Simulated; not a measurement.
## Energy ranking of CdP2 structures

Level of theory: DFT PBE, scalar-relativistic, plane waves, PAW. All cells share a 420 eV cutoff and Γ-centred k meshes spaced at most 0.3 Å⁻¹ (0.19 for metals, 2π included).

All energies are static (0 K, no zero-point motion). Larger cells and other orderings weren't all tried, so the list isn't exhaustive. The k mesh leaves about 4 meV/atom of noise in metals. No run is spin-polarised.

| # | started from | space group | atoms | V (Å³/atom) | ΔE (meV/atom) | gap on mesh (eV) |
| --- | --- | --- | --- | --- | --- | --- |
| 1 | database cell | P4_32_12 (No. 96) | 24 | 23.9 | 0 | 1.55 |
| 2 | database cell | Pna2_1 (No. 33) | 12 | 23.9 | 1 | 1.51 |
| 3 | sites of a reported B2Ru cell, changed | Pmmn (No. 59) | 6 | 22.3 | 252 | 0.00 |

The first two are tied within the noise. The first: Space group P4_32_12 (No. 96), tetragonal, a = 5.358 Å, c = 19.981 Å. Cd is coordinated by 4 P at 2.57–2.62 Å; P on Wyckoff site b (8 atoms of the primitive cell) has 2 P at 2.19–2.23 Å and 2 Cd at 2.62 Å; around P on Wyckoff site b (8 atoms of the primitive cell) lie 2 P at 2.19–2.23 Å and 2 Cd at 2.57–2.62 Å. Its energy against the elements is -0.158 eV/atom. The zero of energy is the lowest elemental structures computed at the same level; no fitted shifts are applied.

Space group P4_32_12 (No. 96). a = 5.358 Å, b = 5.358 Å, c = 19.981 Å, α = 90.00°, β = 90.00°, γ = 90.00°
| atom | site | symmetry | x | y | z |
| --- | --- | --- | --- | --- | --- |
| Cd | 8b | 1 | 0.3469 | 0.8727 | 0.4515 |
| P | 8b | 1 | 0.5235 | 0.5199 | 0.3741 |
| P | 8b | 1 | 0.7869 | 0.3080 | 0.0652 |

The second: Space group Pna2_1 (No. 33), orthorhombic, a = 9.992 Å, b = 5.477 Å, c = 5.246 Å. Cd is coordinated by 4 P at 2.57–2.64 Å; P on Wyckoff site a (4 atoms of the primitive cell) is coordinated by 2 P at 2.19–2.23 Å and 2 Cd at 2.60–2.64 Å; P on Wyckoff site a (4 atoms of the primitive cell) is coordinated by 2 P at 2.19–2.23 Å and 2 Cd at 2.57–2.62 Å.

Run times: 7 of the runs behind this (inputs of 2 to 24 atoms) took 5.6 s to 7 min of wall time each (median 2.5 min), on 1 to 2 threads of various Arm Neoverse and Intel Xeon processors (where recorded). Launch command of the longest: `dft run input.yaml --threads 1 --pin off --max-ram 2560MiB --backend cpu --events-out ev --progress --plain --runs-dir out`. Some hosts were shared, and the program was a development build.
